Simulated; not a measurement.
## LaS: equation of state with PBE

LaS, a slab with vacuum:

```
La S
1.0
     4.07550    0.00000    0.00000
     0.00000    4.07550    0.00000
     0.00000    0.00000   10.60026
La S
2 2
Direct
  0.50000 0.00000 0.37841
  0.00000 0.50000 0.62159
  0.00000 0.50000 0.34544
  0.50000 0.00000 0.65456
```

- Program: an electronic-structure code
- Task: equation of state
- Functional: PBE
- Potentials or basis: built-in PAW
- Cutoff: 420 eV
- Density cutoff: 1680 eV
- k mesh: 7 × 7 × 3
- Occupations: fermi-dirac, width 0.05 eV
- Spin: no spin polarisation

```yaml
Equilibrium_volume: 44.14 Å³/atom
Bulk_modulus_at_fixed_shape_and_positions: 43 GPa
Pressure_derivative_of_the_bulk_modulus: 4.4
```

Energy against volume, from the lowest point:
```tsv
volume (Å³/atom)	energy (meV/atom)
41.376	26.22
42.256	11.69
43.137	3.16
44.017	0.00
44.897	1.67
45.778	7.66
46.658	17.54
```

All runs of the series together: 48 s on 2 threads of Intel(R) Xeon(R) Processor @ 2.50GHz (Skylake/Cascade Lake) (shared host).

Caveat: the cell was scaled at fixed shape and fractional positions, which overstates the stiffness of a crystal with free parameters, most of all of layers and chains. Spin-orbit coupling is left out, which matters for the levels of La.
